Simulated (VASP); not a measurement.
# CeH2 (Fm-3m) in VASP: a series of runs, part 9 of 9

VASP 6.6.1.

### 93 Equation of state, PBE, collinear spin, ferromagnetic start, 14.99 Å³/atom

INCAR

```
PREC = Normal
ENCUT = 550
EDIFF = 1E-6
ISMEAR = 0
SIGMA = 0.05
LREAL = False
LASPH = True
NELM = 100
ALGO = Normal
ISIF = 2
LWAVE = False
LCHARG = False
ISPIN = 2
MAGMOM = 1 0 0
LORBIT = 11
LMAXMIX = 6
GGA = PE
ADDGRID = False
```

KPOINTS

```
regular mesh
0
Gamma
  6 6 6
```

POSCAR

```
CeH2
1.0
    0.0000000000      2.8226750672      2.8226750672
    2.8226750672      0.0000000000      2.8226750672
    2.8226750672      2.8226750672      0.0000000000
Ce H
1 2
Direct
    0.0000000000      0.0000000000      0.0000000000
    0.7500000000      0.7500000000      0.7500000000
    0.2500000000      0.2500000000      0.2500000000
```

Potentials or basis: VASP PAW PBE potentials, release 64 (Ce, H).

Started as:

```sh
cat potpaw_PBE.64/Ce/POTCAR potpaw_PBE.64/H/POTCAR > POTCAR
mpirun -np 1 vasp_std > vasp.out
```

Wall time 10 s (1 thread of Intel Xeon 6975P-C (Granite Rapids), shared host); peak memory 0.16 GiB.

The run converged, but some of its settings lie outside the range that counts as converged, so its numbers aren't taken as properties of the crystal.

What came out:

```
Free energy                                           : -14.1656 eV
Pressure                                              : -5.0 GPa
Band gap on the k mesh                                : none (metal or under the smearing width)
Net moment                                            : 1.03 μB per cell
Site moments                                          : Ce +0.89; H -0.01 μB
Valence electrons inside the program's atomic spheres : Ce 9.51; H 0.54
```

Caveat: the magnetic or orbital state may not be the lowest; spin-orbit coupling is left out, which moves the levels of the heavy elements; without U or exact exchange the f levels are misplaced, which can close gaps and shift moments and volumes.

### 94 Equation of state, PBE, collinear spin, ferromagnetic start, 14.12 Å³/atom

INCAR, as its differences from that of step 93:

```diff
@@ -1,2 +1,2 @@
-PREC = Normal
+PREC = Accurate
 ENCUT = 550
@@ -5,3 +5,3 @@
 SIGMA = 0.05
-LREAL = False
+LREAL = Auto
 LASPH = True
```

KPOINTS is that of step 93.

POSCAR

```
CeH2
1.0
    0.0000000000      2.7667657464      2.7667657464
    2.7667657464      0.0000000000      2.7667657464
    2.7667657464      2.7667657464      0.0000000000
Ce H
1 2
Direct
    0.0000000000      0.0000000000      0.0000000000
    0.7500000000      0.7500000000      0.7500000000
    0.2500000000      0.2500000000      0.2500000000
```

Started as:

```sh
cat potpaw_PBE.64/Ce/POTCAR potpaw_PBE.64/H/POTCAR > POTCAR
mpirun -np 1 vasp_std > vasp.out
```

It took 30 s on 1 thread of Intel Xeon 6975P-C (Granite Rapids), shared host; peak memory 0.19 GiB.

These settings aren't checked as converged: the numbers below hold their error.

What came out:

| Property | Result |
| --- | --- |
| Free energy | -14.2228 eV |
| Pressure | -2.0 GPa |
| Band gap on the k mesh | none (metal or under the smearing width) |
| Net moment | 1.03 μB per cell |
| Site moments | Ce +0.87; H -0.01 μB |
| Valence electrons inside the program's atomic spheres | Ce 9.54; H 0.55 |

Caveat: the magnetic or orbital state may not be the lowest; spin-orbit coupling is left out, which moves the levels of the heavy elements; without U or exact exchange the f levels are misplaced, which can close gaps and shift moments and volumes.

### 95 Equation of state, PBE, collinear spin, ferromagnetic start, 14.99 Å³/atom

INCAR is that of step 94.

KPOINTS is that of step 94.

POSCAR

```
CeH2
1.0
    0.0000000000      2.8226750672      2.8226750672
    2.8226750672      0.0000000000      2.8226750672
    2.8226750672      2.8226750672      0.0000000000
Ce H
1 2
Direct
    0.0000000000      0.0000000000      0.0000000000
    0.7500000000      0.7500000000      0.7500000000
    0.2500000000      0.2500000000      0.2500000000
```

Started as:

```sh
cat potpaw_PBE.64/Ce/POTCAR potpaw_PBE.64/H/POTCAR > POTCAR
mpirun -np 1 vasp_std > vasp.out
```

It took 32 s on 1 thread of Intel Xeon 6975P-C (Granite Rapids), shared host; peak memory 0.21 GiB.

These settings aren't checked as converged: the numbers below hold their error.

What came out:

```yaml
Free_energy: -14.1655 eV
Pressure: -5.0 GPa
Band_gap_on_the_k_mesh: none (metal or under the smearing width)
Net_moment: 1.03 μB per cell
Site_moments: Ce +0.89; H -0.01 μB
Valence_electrons_inside_the_program's_atomic_spheres: Ce 9.51; H 0.54
```

Caveat: the magnetic or orbital state may not be the lowest; spin-orbit coupling is left out, which moves the levels of the heavy elements; without U or exact exchange the f levels are misplaced, which can close gaps and shift moments and volumes.

### 96 Equation of state, PBE, collinear spin, ferromagnetic start, 14.12 Å³/atom

INCAR, as its differences from that of step 95:

```diff
@@ -2,6 +2,6 @@
 ENCUT = 550
-EDIFF = 1E-6
+EDIFF = 1E-4
 ISMEAR = 0
 SIGMA = 0.05
-LREAL = Auto
+LREAL = False
 LASPH = True
```

KPOINTS is that of step 95.

POSCAR

```
CeH2
1.0
    0.0000000000      2.7667657464      2.7667657464
    2.7667657464      0.0000000000      2.7667657464
    2.7667657464      2.7667657464      0.0000000000
Ce H
1 2
Direct
    0.0000000000      0.0000000000      0.0000000000
    0.7500000000      0.7500000000      0.7500000000
    0.2500000000      0.2500000000      0.2500000000
```

Potentials or basis: VASP PAW PBE potentials, release 64 (Ce, H).

Started as:

```sh
cat potpaw_PBE.64/Ce/POTCAR potpaw_PBE.64/H/POTCAR > POTCAR
mpirun -np 1 vasp_std > vasp.out
```

It took 13 s on 1 thread of Intel Xeon 6975P-C (Granite Rapids), shared host; peak memory 0.2 GiB.

The run converged, but some of its settings lie outside the range that counts as converged, so its numbers aren't taken as properties of the crystal.

Results:

- Free energy: -14.2230 eV
- Pressure: -0.8 GPa
- Band gap on the k mesh: none (metal or under the smearing width)
- Net moment: 1.02 μB per cell
- Site moments: Ce +0.88; H -0.01 μB
- Valence electrons inside the program's atomic spheres: Ce 9.55; H 0.55

Caveat: the magnetic or orbital state may not be the lowest; spin-orbit coupling is left out, which moves the levels of the heavy elements; without U or exact exchange the f levels are misplaced, which can close gaps and shift moments and volumes.

### 97 Equation of state, PBE, collinear spin, ferromagnetic start, 14.99 Å³/atom

INCAR is that of step 96.

KPOINTS is that of step 96.

POSCAR

```
CeH2
1.0
    0.0000000000      2.8226750672      2.8226750672
    2.8226750672      0.0000000000      2.8226750672
    2.8226750672      2.8226750672      0.0000000000
Ce H
1 2
Direct
    0.0000000000      0.0000000000      0.0000000000
    0.7500000000      0.7500000000      0.7500000000
    0.2500000000      0.2500000000      0.2500000000
```

Started as:

```sh
cat potpaw_PBE.64/Ce/POTCAR potpaw_PBE.64/H/POTCAR > POTCAR
mpirun -np 1 vasp_std > vasp.out
```

It took 13 s on 1 thread of Intel Xeon 6975P-C (Granite Rapids), shared host; peak memory 0.21 GiB.

The run converged, but some of its settings lie outside the range that counts as converged, so its numbers aren't taken as properties of the crystal.

What came out:

* Free energy: -14.1656 eV
* Pressure: -4.8 GPa
* Band gap on the k mesh: none (metal or under the smearing width)
* Net moment: 1.03 μB per cell
* Site moments: Ce +0.89; H -0.01 μB
* Valence electrons inside the program's atomic spheres: Ce 9.51; H 0.54

Caveat: the magnetic or orbital state may not be the lowest; spin-orbit coupling is left out, which moves the levels of the heavy elements; without U or exact exchange the f levels are misplaced, which can close gaps and shift moments and volumes.

### 98 Equation of state, PBE, collinear spin, ferromagnetic start, 14.12 Å³/atom

INCAR, as its differences from that of step 97:

```diff
@@ -1,4 +1,4 @@
 PREC = Accurate
-ENCUT = 550
-EDIFF = 1E-4
+ENCUT = 450
+EDIFF = 1E-6
 ISMEAR = 0
```

KPOINTS

```
regular mesh
0
Gamma
  7 7 7
```

POSCAR

```
CeH2
1.0
    0.0000000000      2.7667657464      2.7667657464
    2.7667657464      0.0000000000      2.7667657464
    2.7667657464      2.7667657464      0.0000000000
Ce H
1 2
Direct
    0.0000000000      0.0000000000      0.0000000000
    0.7500000000      0.7500000000      0.7500000000
    0.2500000000      0.2500000000      0.2500000000
```

Started as:

```sh
cat potpaw_PBE.64/Ce/POTCAR potpaw_PBE.64/H/POTCAR > POTCAR
mpirun -np 1 vasp_std > vasp.out
```

Wall time 16 s (1 thread of Intel Xeon 6975P-C (Granite Rapids), shared host); peak memory 0.18 GiB.

These settings aren't checked as converged: the numbers below hold their error.

Results:

```yaml
Free_energy: -14.2203 eV
Pressure: -2.9 GPa
Band_gap_on_the_k_mesh: none (metal or under the smearing width)
Net_moment: 0.82 μB per cell
Site_moments: Ce +0.74; H -0.00 μB
Valence_electrons_inside_the_program's_atomic_spheres: Ce 9.53; H 0.55
```

Caveat: the magnetic or orbital state may not be the lowest; spin-orbit coupling is left out, which moves the levels of the heavy elements; without U or exact exchange the f levels are misplaced, which can close gaps and shift moments and volumes.

### 99 Equation of state, PBE, collinear spin, ferromagnetic start, 14.99 Å³/atom

INCAR is that of step 98.

KPOINTS is that of step 98.

POSCAR

```
CeH2
1.0
    0.0000000000      2.8226750672      2.8226750672
    2.8226750672      0.0000000000      2.8226750672
    2.8226750672      2.8226750672      0.0000000000
Ce H
1 2
Direct
    0.0000000000      0.0000000000      0.0000000000
    0.7500000000      0.7500000000      0.7500000000
    0.2500000000      0.2500000000      0.2500000000
```

Potentials or basis: VASP PAW PBE potentials, release 64 (Ce, H).

Started as:

```sh
cat potpaw_PBE.64/Ce/POTCAR potpaw_PBE.64/H/POTCAR > POTCAR
mpirun -np 1 vasp_std > vasp.out
```

Run time: 17 s. Hardware: 1 thread of Intel Xeon 6975P-C (Granite Rapids), shared host; peak memory 0.19 GiB.

The run converged, but some of its settings lie outside the range that counts as converged, so its numbers aren't taken as properties of the crystal.

What came out:

```yaml
Free_energy: -14.1585 eV
Pressure: -5.5 GPa
Band_gap_on_the_k_mesh: none (metal or under the smearing width)
Net_moment: 1.01 μB per cell
Site_moments: Ce +0.87; H -0.01 μB
Valence_electrons_inside_the_program's_atomic_spheres: Ce 9.50; H 0.54
```

Caveat: the magnetic or orbital state may not be the lowest; spin-orbit coupling is left out, which moves the levels of the heavy elements; without U or exact exchange the f levels are misplaced, which can close gaps and shift moments and volumes.

### 100 Equation of state, PBE, collinear spin, ferromagnetic start, 14.12 Å³/atom

INCAR, as its differences from that of step 99:

```diff
@@ -1,3 +1,3 @@
 PREC = Accurate
-ENCUT = 450
+ENCUT = 700
 EDIFF = 1E-6
```

KPOINTS

```
regular mesh
0
Gamma
  6 6 6
```

POSCAR

```
CeH2
1.0
    0.0000000000      2.7667657464      2.7667657464
    2.7667657464      0.0000000000      2.7667657464
    2.7667657464      2.7667657464      0.0000000000
Ce H
1 2
Direct
    0.0000000000      0.0000000000      0.0000000000
    0.7500000000      0.7500000000      0.7500000000
    0.2500000000      0.2500000000      0.2500000000
```

Started as:

```sh
cat potpaw_PBE.64/Ce/POTCAR potpaw_PBE.64/H/POTCAR > POTCAR
mpirun -np 1 vasp_std > vasp.out
```

It took 23 s on 1 thread of Intel Xeon 6975P-C (Granite Rapids), shared host; peak memory 0.25 GiB.

These settings aren't checked as converged: the numbers below hold their error.

What came out:

```
Free energy                                           : -14.2238 eV
Pressure                                              : -1.9 GPa
Band gap on the k mesh                                : none (metal or under the smearing width)
Net moment                                            : 1.03 μB per cell
Site moments                                          : Ce +0.87; H -0.01 μB
Valence electrons inside the program's atomic spheres : Ce 9.54; H 0.55
```

Caveat: the magnetic or orbital state may not be the lowest; spin-orbit coupling is left out, which moves the levels of the heavy elements; without U or exact exchange the f levels are misplaced, which can close gaps and shift moments and volumes.

### 101 Equation of state, PBE, collinear spin, ferromagnetic start, 14.99 Å³/atom

INCAR is that of step 100.

KPOINTS is that of step 100.

POSCAR

```
CeH2
1.0
    0.0000000000      2.8226750672      2.8226750672
    2.8226750672      0.0000000000      2.8226750672
    2.8226750672      2.8226750672      0.0000000000
Ce H
1 2
Direct
    0.0000000000      0.0000000000      0.0000000000
    0.7500000000      0.7500000000      0.7500000000
    0.2500000000      0.2500000000      0.2500000000
```

Started as:

```sh
cat potpaw_PBE.64/Ce/POTCAR potpaw_PBE.64/H/POTCAR > POTCAR
mpirun -np 1 vasp_std > vasp.out
```

It took 24 s on 1 thread of Intel Xeon 6975P-C (Granite Rapids), shared host; peak memory 0.26 GiB.

These settings aren't checked as converged: the numbers below hold their error.

Results:

```yaml
Free_energy: -14.1666 eV
Pressure: -5.0 GPa
Band_gap_on_the_k_mesh: none (metal or under the smearing width)
Net_moment: 1.03 μB per cell
Site_moments: Ce +0.89; H -0.01 μB
Valence_electrons_inside_the_program's_atomic_spheres: Ce 9.51; H 0.54
```

Caveat: the magnetic or orbital state may not be the lowest; spin-orbit coupling is left out, which moves the levels of the heavy elements; without U or exact exchange the f levels are misplaced, which can close gaps and shift moments and volumes.

### 102 Equation of state, PBE, collinear spin, ferromagnetic start, 14.12 Å³/atom

INCAR, as its differences from that of step 101:

```diff
@@ -1,3 +1,3 @@
 PREC = Accurate
-ENCUT = 700
+ENCUT = 550
 EDIFF = 1E-6
```

KPOINTS

```
regular mesh
0
Gamma
  7 7 7
```

POSCAR

```
CeH2
1.0
    0.0000000000      2.7667657464      2.7667657464
    2.7667657464      0.0000000000      2.7667657464
    2.7667657464      2.7667657464      0.0000000000
Ce H
1 2
Direct
    0.0000000000      0.0000000000      0.0000000000
    0.7500000000      0.7500000000      0.7500000000
    0.2500000000      0.2500000000      0.2500000000
```

Potentials or basis: VASP PAW PBE potentials, release 64 (Ce, H).

Started as:

```sh
cat potpaw_PBE.64/Ce/POTCAR potpaw_PBE.64/H/POTCAR > POTCAR
mpirun -np 1 vasp_std > vasp.out
```

Wall time 20 s (1 thread of Intel Xeon 6975P-C (Granite Rapids), shared host); peak memory 0.2 GiB.

These settings aren't checked as converged: the numbers below hold their error.

What came out:

```yaml
Free_energy: -14.2226 eV
Pressure: -2.5 GPa
Band_gap_on_the_k_mesh: none (metal or under the smearing width)
Net_moment: 0.83 μB per cell
Site_moments: Ce +0.74; H -0.00 μB
Valence_electrons_inside_the_program's_atomic_spheres: Ce 9.53; H 0.55
```

Caveat: the magnetic or orbital state may not be the lowest; spin-orbit coupling is left out, which moves the levels of the heavy elements; without U or exact exchange the f levels are misplaced, which can close gaps and shift moments and volumes.

### 103 Equation of state, PBE, collinear spin, ferromagnetic start, 14.99 Å³/atom

INCAR is that of step 102.

KPOINTS is that of step 102.

POSCAR

```
CeH2
1.0
    0.0000000000      2.8226750672      2.8226750672
    2.8226750672      0.0000000000      2.8226750672
    2.8226750672      2.8226750672      0.0000000000
Ce H
1 2
Direct
    0.0000000000      0.0000000000      0.0000000000
    0.7500000000      0.7500000000      0.7500000000
    0.2500000000      0.2500000000      0.2500000000
```

Started as:

```sh
cat potpaw_PBE.64/Ce/POTCAR potpaw_PBE.64/H/POTCAR > POTCAR
mpirun -np 1 vasp_std > vasp.out
```

It took 20 s on 1 thread of Intel Xeon 6975P-C (Granite Rapids), shared host; peak memory 0.22 GiB.

These settings aren't checked as converged: the numbers below hold their error.

What came out:

| Item | Value |
| --- | --- |
| Free energy | -14.1610 eV |
| Pressure | -5.1 GPa |
| Band gap on the k mesh | none (metal or under the smearing width) |
| Net moment | 1.01 μB per cell |
| Site moments | Ce +0.87; H -0.01 μB |
| Valence electrons inside the program's atomic spheres | Ce 9.51; H 0.54 |

Caveat: the magnetic or orbital state may not be the lowest; spin-orbit coupling is left out, which moves the levels of the heavy elements; without U or exact exchange the f levels are misplaced, which can close gaps and shift moments and volumes.
